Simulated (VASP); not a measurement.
Runs of VASP 6.6.1 on GaP. It takes space group P6_3mc (No. 186, hexagonal). The conventional cell has a = 3.842 Å, b = 3.842 Å, c = 6.333 Å, α = 90.00°, β = 90.00°, γ = 120.00°. Ga (site symmetry 3m) is surrounded by 4 P at 2.36 to 2.37 Å. P (site symmetry 3m) is surrounded by 4 Ga at 2.36 to 2.37 Å. Measurements of this composition are mostly on another form, of space group No. 216.

```tsv
task	potentials or basis	cell	cutoff (eV)	smearing	gap on the mesh (eV)	pressure (GPa)	relaxed volume (Å³/atom)	largest force (eV/Å)
single point	VASP PAW PBE potentials, release 64 (Ga_d, P)	as given	520	gaussian 0.027 eV	1.37	2.4	-	-
band structure	VASP PAW PBE potentials, release 64 (Ga, P)	as given	500	fermi-dirac 0.05 eV	1.42	(b)	-	0.01
band structure	VASP PAW PBE potentials, release 64 (Ga_d_GW, P_GW)	as given	600	fermi-dirac 0.05 eV	1.37	-	-	-
single point	VASP PAW PBE potentials, release 64 (Ga_d, P)	as given	520	gaussian 0.022 eV	1.37	2.5	-	-
single point	VASP PAW PBE potentials, release 64 (Ga_d, P)	as given	520	gaussian 0.025 eV	1.37	2.5	-	-
relaxation of cell and atoms	VASP PAW PBE potentials, release 64 (Ga_d_GW, P_GW)	relaxed	630	fermi-dirac 0.05 eV	1.30	-0.1	20.80	0.01
relaxation of cell and atoms	VASP PAW PBE potentials, release 64 (Ga_d, P)	relaxed	600	fermi-dirac 0.05 eV	1.29	0.0	20.85	0.01
single point	VASP PAW PBE potentials, release 64 (Ga_d, P)	as given	520	gaussian 0.015 eV	1.37	2.6	-	-
single point	VASP PAW PBE potentials, release 64 (Ga_d, P)	as given	520	gaussian 0.02 eV	1.37	2.4	-	-
single point	VASP PAW PBE potentials, release 64 (Ga_d, P)	as given	520	gaussian 0.03 eV	1.37	2.4	-	-
relaxation of cell and atoms	VASP PAW PBE potentials, release 64 (Ga, P)	relaxed	580	fermi-dirac 0.05 eV	1.29	0.0	(a)	-
band structure	VASP PAW PBE potentials, release 64 (Ga_d, P)	as given	520	fermi-dirac 0.05 eV	1.37	2.5	-	-
```

Alike in all rows: level PBE; no spin polarisation; k mesh 8 × 8 × 4.

Q: Fill in the values left out.

A: (a) 21.17; (b) 3.9.

A k mesh can miss the band edges, and the runs leave out spin-orbit coupling on Ga.

The runs don't all hold the same shells in valence.

Wall-clock times with 4 atoms in the input: PBE single point (6 runs), 23 to 74 s each; PBE cell relaxation (3 runs), 54 to 87 s each; PBE band structure (3 runs), 48 s to 3.2 min each. They ran on one MPI rank of various AMD EPYC and Intel Xeon processors. Launch command: `mpirun -np 1 vasp_std > vasp.out`. The times give a sense of scale, and aren't a controlled comparison. The hosts were shared with other jobs, which can slow a run.
